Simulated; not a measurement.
**In: changes ranked by their effect on the pressure**

```xyz
1
Lattice="-1.6947 1.6947 2.2974 1.6947 -1.6947 2.2974 1.6947 1.6947 -2.2974" Properties=species:S:1:pos:R:3 pbc="T T T"
In    0.0000    0.0000    0.0000
```

Conventional cell: a = 3.389 Å, b = 3.389 Å, c = 4.595 Å, α = 90.00°, β = 90.00°, γ = 90.00°. In (atom 1) has 12 In at 3.32 to 3.39 Å as nearest neighbours.

The cell is the one relaxed in the Materials Project (mp-85), not relaxed further here; entries there can be hypothetical.

The calculation used DFT, PBE, all-electron LAPW, scalar-relativistic.

Settings: a Γ-centred 17×17×17 k mesh, Fermi–Dirac smearing of 0.03 eV, basis error target 0.5 meV/atom, no spin polarisation.

Spin–orbit coupling is off unless a change turns it on.

In this reference run the pressure is 1.6 GPa (positive in compression). Each change below is made alone, on the same k mesh, with fractional coordinates held unless an atom is moved; x, y and z are the Cartesian axes.

Q: One change shifts the pressure by -0.8 GPa. Which?
A. functional r2scan
B. z strained by +4 % at fixed volume
C. volume scaled by 0.98
D. functional pbesol
E. volume scaled by 1.02
F. functional lda

A: E. The others give: functional r2scan, -1.8 GPa; volume scaled by 0.98, +0.9 GPa; z strained by +4 % at fixed volume, +0.1 GPa; functional lda, -4.5 GPa; functional pbesol, -2.9 GPa.

Cost: 7 timed runs behind this needed 13 to 37 s of wall time each (median 18 s), on one thread (processor not recorded). The program was a development build.
